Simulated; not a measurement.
**SCF log, GdTiSi**

We look at GdTiSi: an experimental structure (space group P4/nmm), with 6 atoms per cell. Sizeable forces remain on the atoms, so the positions aren't those of the computed minimum. Source: COD entry 1521559; it may be a high-temperature, high-pressure or metastable form.

Theory: DFT, PBEsol+U, PAW, plane waves, scalar-relativistic.

Input:

```yaml
crystal:
  lattice:
    - [4.046, 0.0, 0.0]
    - [0.0, 4.046, 0.0]
    - [0.0, 0.0, 7.64]
  atoms:
    - { symbol: Ti, position: [0.0, 0.0, 0.0], spin: 1.0 }
    - { symbol: Ti, position: [0.5, 0.5, 0.0], spin: 1.0 }
    - { symbol: Gd, position: [0.5, 0.0, 0.651], spin: 7.0 }
    - { symbol: Gd, position: [0.0, 0.5, 0.349], spin: 7.0 }
    - { symbol: Si, position: [0.5, 0.0, 0.244] }
    - { symbol: Si, position: [0.0, 0.5, 0.756] }
magnetization:
  spin_polarized: true
hamiltonian:
  xc: pbesol
  pseudopotentials: { kind: paw }
  hubbard:
    sites:
      - { species: Gd, l: f, u_eff: 5.8 }
      - { species: Ti, l: d, u_eff: 5.1 }
basis:
  ecutwfc: 420
kpoints:
  mp_grid: { grid: [6, 6, 4] }
scf:
  occupations: { method: fermi_dirac, width: 0.05 }
  lower_state_search: "off"
output:
  forces: true
  stress: true
```

Output (shortened):

```
Ti: projections on atomic orbitals take those of the free atom [Ne] 3s2 3p6 3d2 4s2, of charge +0.00 (hamiltonian.pseudopotentials.projection_atoms); the dataset's partial waves leave at most 4.1e-7 of an orbital's norm unspanned inside its sphere
Gd: projections on atomic orbitals take those of the free atom [Kr 4d10] 4f7 5s2 5p6 5d1 6s2, of charge +0.00 (hamiltonian.pseudopotentials.projection_atoms); the dataset's partial waves leave at most 2.5e-4 of an orbital's norm unspanned inside its sphere
Si: projections on atomic orbitals take those of the free atom [Ne] 3s2 3p2, of charge +0.00 (hamiltonian.pseudopotentials.projection_atoms); the dataset's partial waves leave at most 6.1e-8 of an orbital's norm unspanned inside its sphere
Pseudopotentials: kind: paw
Pseudopotential: Ti, paw, valence charge 12, recommended cutoff 420 eV (normal), Ti.paw
Pseudopotential: Gd, paw, valence charge 18, recommended cutoff 420 eV (normal), Gd.paw
Pseudopotential: Si, paw, valence charge 4, recommended cutoff 420 eV (normal), Si.paw
Functional definition: PBEsol
Crystal: 6 atoms, lattice volume = 125.068 Å³
Basis set: ecut = 420 eV, 2457 PW (Γ), exchange–correlation on 60×60×108 points (8 copies of the dense FFT grid, shifted against one another)
Bands: 51, of which v1, the nominal top of the filled ones, is band 34 counted from 1 (33 counted from 0)
Symmetry: 16 space group operations
Space group: P4/nmm (ITA 129), of the structure as read, at distance tolerance 5.0e-5 Å
Magnetic group: BNS 129.411 (UNI 1071), of the structure as read, at distance tolerance 5.0e-5 Å
k-points: 30 of 144
Non-local potential: Ti, projectors of the file, l = 0: 3, l = 1: 2, l = 2: 3, l = 3: 1
Non-local potential: Gd, projectors of the file, l = 0: 3, l = 1: 2, l = 2: 2, l = 3: 3
Non-local potential: Si, projectors of the file, l = 0: 2, l = 1: 2, l = 2: 2
PAW frozen core: Ti, regenerated for the run's functional, and the local potential with it (the file was generated under x = pbe(κ = 0.804, μ = 0.2195149727645171), c = pbe(β = 0.06672455060314922))
PAW frozen core: Gd, regenerated for the run's functional, and the local potential with it (the file was generated under x = pbe(κ = 0.804, μ = 0.2195149727645171), c = pbe(β = 0.06672455060314922))
PAW frozen core: Si, regenerated for the run's functional, and the local potential with it (the file was generated under x = pbe(κ = 0.804, μ = 0.2195149727645171), c = pbe(β = 0.06672455060314922))
Initial density: superposition of atomic densities (chi_scale 0.1, normalization cell)
Starting moments: Σ|m| = 16 μB on 4 of 6 sites
Initial wavefunctions: pseudopotential atomic-orbital guess
Functional: x = pbesol(κ = 0.804, μ = 0.12345679012345678), c = pbesol(β = 0.046)
SCF iter   1: F=—  HF=-24637.220318 eV  |F-HF|=—  |Δ(HF+E_count)|=         —  Δρ=2.20e-1 (↑1.75e-1 ↓2.20e-1)  dr2=9.58e0  dr2_m=4.36e1  M=17.773 μB ∫|m|=17.946 μB  β_m=0.30  ethr=3.10e-3  ⟨swp⟩=6.7  Hψ=13321  notcnv=0  defer=3
preconditioner: auto → Kerker (q_TF=auto, 2.465 Å⁻¹)  [metal: Δε(μ)=0.022 eV  Ē_g=10.967 eV  σ=0.050 eV  W_gap=0.11  n_scr=36 (ndim 8)  ℏωp=23.0 eV  f_vac=0.000  D(μ)=6.04/eV (n_scr^D=54)]
spin=Collinear: Kerker preconditioning applied to the charge; magnetization (m = ρ↑ − ρ↓) channel mixes plain (no charge-response kernel on spin).
SCF iter   2: F=—  HF=-24638.315642 eV  |F-HF|=—  |Δ(HF+E_count)|=    1.10e0  Δρ=1.55e-1 (↑1.31e-1 ↓1.55e-1)  dr2=2.89e0  dr2_m=2.32e1  M=18.163 μB ∫|m|=18.384 μB  β_m=1.00  ethr=3.10e-3  ⟨swp⟩=3.8  Hψ=7383  notcnv=0  defer=192
SCF iter   3: F=—  HF=-24635.135018 eV  |F-HF|=—  |Δ(HF+E_count)|=    3.18e0  Δρ=1.73e-2 (↑1.59e-2 ↓1.73e-2)  dr2=1.73e0  dr2_m=1.85e-1  M=18.501 μB ∫|m|=18.853 μB  β_m=0.30  ethr=3.10e-3  ⟨swp⟩=3.4  Hψ=6524  notcnv=0  defer=183
SCF iter   4: F=—  HF=-24638.606617 eV  |F-HF|=—  |Δ(HF+E_count)|=    3.47e0  Δρ=1.55e-2 (↑1.36e-2 ↓1.55e-2)  dr2=1.04e0  dr2_m=1.06e-1  M=18.577 μB ∫|m|=18.926 μB  β_m=1.00  ethr=2.54e-3  ⟨swp⟩=4.1  Hψ=8060  notcnv=0  defer=159
SCF iter   5: F=—  HF=-24639.820868 eV  |F-HF|=—  |Δ(HF+E_count)|=    1.21e0  Δρ=7.97e-3 (↑7.97e-3 ↓6.76e-3)  dr2=2.81e-2  dr2_m=5.39e-2  M=18.975 μB ∫|m|=19.385 μB  β_m=1.00  ethr=1.53e-3  ⟨swp⟩=4.6  Hψ=6851  notcnv=0  defer=165
SCF iter   6: F=—  HF=-24640.796669 eV  |F-HF|=—  |Δ(HF+E_count)|=   9.76e-1  Δρ=4.29e-3 (↑4.29e-3 ↓2.75e-3)  dr2=2.75e-2  dr2_m=9.06e-3  M=19.180 μB ∫|m|=19.630 μB  β_m=1.00  ethr=4.13e-5  ⟨swp⟩=3.4  Hψ=6692  notcnv=0  defer=165
SCF iter   7: F=—  HF=-24641.325016 eV  |F-HF|=—  |Δ(HF+E_count)|=   5.28e-1  Δρ=3.61e-3 (↑3.61e-3 ↓2.86e-3)  dr2=1.33e-1  dr2_m=1.34e-3  M=19.286 μB ∫|m|=19.749 μB  β_m=0.30  ethr=4.04e-5  ⟨swp⟩=4.2  Hψ=7540  notcnv=0  defer=153
Mixer restart at iter 7: flushing history
spin-set hold released at iteration 7 (site moments contracting): the magnetisation degrees of freedom join the quasi-Newton model from the next iteration; the mixer history was flushed
SCF iter   8: F=—  HF=-24641.588233 eV  |F-HF|=—  |Δ(HF+E_count)|=   2.63e-1  Δρ=2.48e-3 (↑2.36e-3 ↓2.48e-3)  dr2=1.31e-2  dr2_m=5.88e-3  M=19.393 μB ∫|m|=19.876 μB  β_m=0.65  ethr=4.04e-5  ⟨swp⟩=2.9  Hψ=6127  notcnv=0  defer=155
SCF iter   9: F=—  HF=-24641.976682 eV  |F-HF|=—  |Δ(HF+E_count)|=   3.88e-1  Δρ=3.65e-3 (↑3.65e-3 ↓2.41e-3)  dr2=1.29e-2  dr2_m=6.66e-3  M=19.656 μB ∫|m|=20.196 μB  β_m=0.74  ethr=1.92e-5  ⟨swp⟩=3.6  Hψ=7213  notcnv=0  defer=157
SCF iter  10: F=—  HF=-24642.019216 eV  |F-HF|=—  |Δ(HF+E_count)|=   4.25e-2  Δρ=3.30e-3 (↑3.30e-3 ↓1.23e-3)  dr2=1.19e-2  dr2_m=4.04e-3  M=19.744 μB ∫|m|=20.314 μB  β_m=0.87  ethr=1.90e-5  ⟨swp⟩=3.1  Hψ=6080  notcnv=0  defer=158
SCF iter  11: F=—  HF=-24642.050585 eV  |F-HF|=—  |Δ(HF+E_count)|=   3.14e-2  Δρ=2.29e-3 (↑2.29e-3 ↓3.97e-4)  dr2=1.43e-2  dr2_m=1.76e-3  M=19.799 μB ∫|m|=20.397 μB  β_m=0.94  ethr=1.75e-5  ⟨swp⟩=3.7  Hψ=6857  notcnv=0  defer=152
SCF iter  12: F=—  HF=-24642.051061 eV  |F-HF|=—  |Δ(HF+E_count)|=   4.76e-4  Δρ=6.28e-4 (↑6.28e-4 ↓1.13e-4)  dr2=4.45e-4  dr2_m=1.05e-4  M=19.785 μB ∫|m|=20.376 μB  β_m=0.88  ethr=1.75e-5  ⟨swp⟩=2.5  Hψ=5187  notcnv=0  defer=156
SCF iter  13: F=—  HF=-24642.051875 eV  |F-HF|=—  |Δ(HF+E_count)|=   8.14e-4  Δρ=4.14e-4 (↑4.14e-4 ↓8.33e-5)  dr2=3.80e-4  dr2_m=4.49e-5  M=19.781 μB ∫|m|=20.370 μB  β_m=0.83  ethr=6.55e-7  ⟨swp⟩=2.4  Hψ=5766  notcnv=0  defer=156
SCF iter  14: F=—  HF=-24642.052058 eV  |F-HF|=—  |Δ(HF+E_count)|=   1.84e-4  Δρ=1.48e-4 (↑1.48e-4 ↓5.46e-5)  dr2=6.42e-5  dr2_m=5.68e-6  M=19.780 μB ∫|m|=20.367 μB  β_m=0.91  ethr=5.58e-7  ⟨swp⟩=2.0  Hψ=4694  notcnv=0  defer=156
SCF iter  15: F=—  HF=-24642.052095 eV  |F-HF|=—  |Δ(HF+E_count)|=   3.73e-5  Δρ=4.20e-5 (↑4.20e-5 ↓1.61e-5)  dr2=2.45e-6  dr2_m=5.29e-7  M=19.777 μB ∫|m|=20.362 μB  β_m=0.96  ethr=9.45e-8  ⟨swp⟩=2.3  Hψ=4131  notcnv=0  defer=155
SCF iter  16: F=—  HF=-24642.052104 eV  |F-HF|=—  |Δ(HF+E_count)|=   8.88e-6  Δρ=9.47e-6 (↑9.47e-6 ↓6.07e-6)  dr2=5.37e-7  dr2_m=2.13e-8  M=19.777 μB ∫|m|=20.361 μB  β_m=0.98  ethr=3.60e-9  ⟨swp⟩=2.5  Hψ=5191  notcnv=0  defer=155
SCF iter  17: F=-24642.052104 eV  HF=-24642.052104 eV  |F-HF|=6.94e-9  |Δ(HF+E_count)|=   8.35e-8  Δρ=1.82e-6 (↑1.82e-6 ↓1.43e-6)  dr2=7.85e-9  dr2_m=1.43e-9  M=19.777 μB ∫|m|=20.361 μB  ethr=1.47e-10  ⟨swp⟩=3.0  Hψ=11462  notcnv=0
the last iteration of the SCF fills more bands at one k-point than at another: 43 at σ=↑ k=0 and 45 at σ=↑ k=6; 24 at σ=↓ k=4 and 26 at σ=↓ k=0 (a band counts as filled where it holds over half of its capacity, the bands of one level by their mean; [...]
SCF 1 converged in 17 iterations: F = -24642.052104 eV  dr2 = 7.85e-9
  greatest PAW one-centre occupation: 0.999 electrons in one spin orbital (limit 2), on the Ti atom at site 1 (counted from 0), in its partial waves of l = 0
SCF converged after 17 iterations
Magnetization: 19.7767 μB (43.8883 up, 24.1117 down)
Absolute magnetization: 20.3615 μB (∫|ρ↑−ρ↓|, with the PAW one-centre terms)
Spin contamination: 0.2172 ħ² per cell (⟨S²⟩ above its minimum at these occupations)
Per-site moments (μB) at R_I (Å): [(1.6386, 1.1347), (1.6386, 1.1347), (7.2868, 1.2256), (7.2868, 1.2256), (-0.1311, 1.1347), (-0.1311, 1.1347)]
Free energy (F): -24642.052104 eV
Harris-Foulkes:  -24642.052104 eV  (|F-HF|=6.94e-9)
Internal energy: -24642.035372 eV  (E = F + TS)
E sigma→0 (E₀):  -24642.043738 eV
Entropy (-TS):   -0.016732 eV (-2.789 meV/atom)
Fermi energy:    12.744156 eV
--- Per-component energies (eV) ---
  E_band       = -378.984990
  E_kinetic    = 1442.901738
  E_local      = -6162.608806  (includes V_loc(G=0)·N_el)
  E_nonlocal   = 648.836599
  E_hartree    = 2568.088282
  E_xc         = -771.591659
  E_vxc        = -848.601098  (∫ρ·V_xc dr)
  E_hubbard    = 6.542230  (on-site DFT+U / exact-exchange correction)
  E_vhub       = -41.640429  (the Hubbard potential's part of the band-sum identity)
  E_paw        = -15734.184341  (= ΣΔE_a)
  E_vpaw       = -554.047352  (= ΣTr[D̂ρ^β])
  E_aug_tail   = 0.000229  (compensation charges beyond the density's cutoff)
  E_ewald      = -6641.683875
  E_core_change = 1.664232  (= ΣΔE_core)
  E_smearing   = -0.016732  (= −TS)
  E_closure    = 0.000000  (closes the sum)
  Σ components = -24642.052104   (vs F -24642.052104, Δ=0.00e0)
--- Forces (eV/Å), atoms counted from 1 ---
  atom   1  Ti     0.00000000     0.00000000    -0.00000000
  atom   2  Ti     0.00000000     0.00000000     0.00000000
  atom   3  Gd     0.00000000     0.00000000    -0.88655795
  atom   4  Gd     0.00000000     0.00000000     0.88655795
  atom   5  Si     0.00000000     0.00000000     0.17352907
  atom   6  Si     0.00000000     0.00000000    -0.17352907
  max |Σ_I F_I| component: 0.00e0 eV/Å
--- Stress (GPa, compression-positive) ---
        4.790018       0.000000       0.000000
        0.000000       4.790018       0.000000
        0.000000       0.000000       1.909511
  P = ⅓ Tr σ = 3.8298 GPa (38.298 kbar)
```

Among 18 converged runs of this cell from various starts and settings, this end is the lowest found. Sign patterns typed on Ti1 Ti2 Gd3 Gd4: ++++, +-++, ++--, +++-, 0+00; other orders that fit weren't typed.

A static U favours moments and orbital order; the result depends on U and need not be the measured state. The U is a test value, not one fitted to this metal, and a U on a metal's d shells tends to overstate moments. The mesh is too coarse to rank close states of a metal with certainty: differences of some tens of meV/atom may change, at times in sign.

The run took 14 s on 2 threads of Intel(R) Xeon(R) 6975P-C, with other jobs on the host, peak memory 0.82 GiB.
